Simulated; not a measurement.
CdCl2 (started from an entry of an open crystallographic database) at its r2SCAN+rVV10 geometry, run in a PAW code at 2 levels of theory. Calculated for a static, non-magnetic cell.

The PBE0 input:
```yaml
crystal:
  lattice:
    - [1.9164339755, 1.1064536716, 5.8205414216]
    - [-1.9164339755, 1.1064536716, 5.8205414216]
    - [0.0, -2.2129073432, 5.8205414216]
  atoms:
    - { symbol: Cd, position: [0.0, 0.0, 0.0] }
    - { symbol: Cl, position: [0.2511284626, 0.2511284626, 0.2511284626] }
    - { symbol: Cl, position: [0.7488715374, 0.7488715374, 0.7488715374] }
kpoints:
  mp_grid: { grid: [6, 6, 6] }
  band_path:
    path:
      - [0.0, 0.0, 0.0]
      - [0.5, 0.5, 0.5]
      - [0.8092426876, 0.1907573124, 0.5]
      - [0.5, -0.1907573124, 0.1907573124]
      - [0.5, 0.0, 0.0]
      - [0.3453786562, -0.3453786562, 0.0]
      - [0.6546213438, 0.0, 0.3453786562]
      - [0.5, 0.0, 0.5]
      - [0.0, 0.5, 0.5]
    npoints: 1
hamiltonian:
  xc: pbe0
scf:
  occupations: { method: fixed }
  n_extra_bands: 4
output:
  forces: true
  stress: true
  eigenvalues: true
```

Main results, then, where recorded, the levels near the gap in eV from the Fermi energy (columns number the bands from 0), one row a point of the path (Γ, T, H₂, H₀, L, S₀, S₂, F, F):
```
Crystal: 3 atoms, lattice volume = 74.053 Å³
Symmetry: 12 space group operations
Space group: R-3m (ITA 166)
```
```
Basis set: ecut = 420 eV, 1453 PW (Γ), FFT grids on a1−a3, a2−a3, a3
Bands: 21, of which v1, the nominal top of the filled ones, is band 17 counted from 1 (16 counted from 0)
k-points: 32 of 216
hybrid outer 1: dexx = +1.486e-2 eV, tail = 3.53e-5 eV
hybrid outer 2: dexx = +4.844e-7 eV, tail = 3.27e-8 eV, Δε = 3.31e-3 eV, ΔF = 3.72e-4 eV/Å
Free energy (F): -10421.719496 eV
Fermi energy:    2.665680 eV
--- Forces (eV/Å), atoms counted from 1 ---
  atom   1  Cd      0.00000      0.00000      0.00000
  atom   2  Cl      0.00000      0.00000      0.08828
  atom   3  Cl      0.00000      0.00000    -0.08828
--- Stress (GPa, compression-positive) ---
        1.279210       0.000000       0.000000
        0.000000       1.279210       0.000000
        0.000000       0.000000       1.048527
  P = ⅓ Tr σ = 1.2023 GPa (12.023 kbar)
```
```tsv
band_14	band_15	band_16	band_17	band_18	band_19
-0.210	-0.209	-0.209	5.643	8.253	11.355
-0.793	-0.078	-0.078	6.834	8.334	11.699
-1.783	-0.502	-0.364	7.602	10.283	10.719
-1.783	-0.502	-0.364	7.602	10.283	10.719
-1.541	-0.730	-0.353	7.331	9.553	11.553
-1.795	-0.495	-0.389	7.631	10.428	10.673
-1.795	-0.495	-0.389	7.631	10.428	10.673
-1.251	-0.071	0.000	6.707	8.720	11.022
-1.251	-0.071	0.000	6.707	8.720	11.022
```

The PBE0 gap is indirect, 5.64 eV (F to Γ), below the direct gap of 5.85 eV at Γ.

Hartree-Fock. Against the first input these blocks differ (the band path and keys that only write files left aside):
```yaml
hamiltonian:
  xc: hf
```

```
Basis set: ecut = 420 eV, 1453 PW (Γ), FFT grids on a1−a3, a2−a3, a3
Bands: 21, of which v1, the nominal top of the filled ones, is band 17 counted from 1 (16 counted from 0)
k-points: 32 of 216
hybrid outer 1: dexx = +6.990e-1 eV, tail = 6.59e-3 eV
hybrid outer 2: dexx = +2.477e-4 eV, tail = 8.45e-5 eV, Δε = 5.80e-2 eV, ΔF = 2.19e-2 eV/Å
hybrid outer 3: dexx = +4.750e-6 eV, tail = 6.99e-7 eV, Δε = 1.02e-2 eV, ΔF = 4.05e-3 eV/Å
hybrid outer 4: dexx = +2.734e-8 eV, tail = 6.77e-9 eV, Δε = 1.31e-3 eV, ΔF = 4.74e-4 eV/Å
Free energy (F): -10331.164867 eV
Fermi energy:    -0.192277 eV
--- Forces (eV/Å), atoms counted from 1 ---
  atom   1  Cd      0.00000      0.00000      0.00000
  atom   2  Cl      0.00000      0.00000    -0.19216
  atom   3  Cl      0.00000      0.00000      0.19216
--- Stress (GPa, compression-positive) ---
        6.136424       0.000000       0.000000
        0.000000       6.136424       0.000000
        0.000000       0.000000       4.368246
  P = ⅓ Tr σ = 5.5470 GPa (55.470 kbar)
```
```tsv
band_14	band_15	band_16	band_17	band_18	band_19
-0.254	-0.254	-0.192	12.475	14.833	18.511
-0.830	-0.090	-0.090	13.890	14.930	18.998
-1.999	-0.606	-0.444	14.991	17.041	17.710
-1.999	-0.606	-0.444	14.991	17.041	17.710
-1.706	-0.923	-0.416	14.601	16.246	18.491
-2.005	-0.595	-0.475	15.022	17.246	17.659
-2.005	-0.595	-0.475	15.022	17.246	17.659
-1.414	-0.072	-0.028	13.701	15.372	17.575
-1.414	-0.072	-0.028	13.701	15.372	17.575
```

The Hartree-Fock gap is indirect, 12.48 eV (Γ–S₀ (0.48 of the way from Γ) to Γ), below the direct gap of 12.67 eV at Γ. The mean pressure at these positions is +5.5 GPa, compression counted positive. The stress of a hybrid is loosely converged here.

Totals of different functionals can't be compared.

Spin-orbit coupling is left out.

Run times: 5 timed runs behind this (inputs of 3 atoms) took 3.8 s to 5.1 min of wall time each (median 55 s), on 2 threads of Intel Xeon Platinum 8488C (Sapphire Rapids). Of these: PBE band structure, 3.8 s; r2SCAN+rVV10 relaxation, 55 s; PBE0 single point, 3.8 min. Launch command: `dft run input.yaml --threads 2 --pin off --max-ram 2211MiB --backend cpu --events-out ev --progress --plain --runs-dir out`. This isn't a like-for-like benchmark. The hosts were shared with other jobs. The program was a development build.
